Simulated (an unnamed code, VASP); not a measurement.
## BN: VASP beside the unnamed code

```
B N
1.0
     2.43458    0.00000    0.00000
    -1.21729    2.10841    0.00000
     0.00000    0.00000    4.03164
B N
2 2
Direct
  0.66667 0.33333 0.00070
  0.33333 0.66667 0.50070
  0.66667 0.33333 0.37430
  0.33333 0.66667 0.87430
```

Alike in both runs: functional PBE; dispersion D3(BJ); k mesh 12 × 12 × 6; occupations gaussian, width 0.05 eV; no spin polarisation.

The unnamed code relaxed the structure, and its values are those at the end. VASP's run is a single point on that final structure, the one shown.

|  | VASP | unnamed code |
| --- | --- | --- |
| version | VASP 6.6.1 | unnamed code |
| potentials or method | VASP PAW PBE potentials, release 64 (B, N) | scalar-relativistic, plane waves, PAW |
| plane-wave cutoff (eV) | 520 | 420 |
| valence electrons in the cell | 16 | 16 |

|  | VASP | unnamed code | unnamed code less VASP |
| --- | --- | --- | --- |
| gap on the k mesh at the Fermi level (eV) | 4.86 | 4.89 | +0.024 |
| least direct gap on the mesh (eV) | 8.88 | 8.89 | +0.014 |

The functional is the same, so the differences come from potentials, cutoffs and numerics.

 A k mesh can miss the band edges. PBE gaps usually lie below the measured ones, often by a third to a half.

Cost of the runs:

- unnamed code: 11 s of wall time on 1 thread of an Intel Xeon Platinum 8488C (Sapphire Rapids), started by `dft run input.yaml --threads 1 --pin off --max-ram 2560MiB --backend cpu --events-out ev --progress --plain --runs-dir out`.

Each run was timed once on a host shared with other jobs, which can slow it. The unnamed code's time covers its whole relaxation, of 4 steps. The unnamed code was a development build.
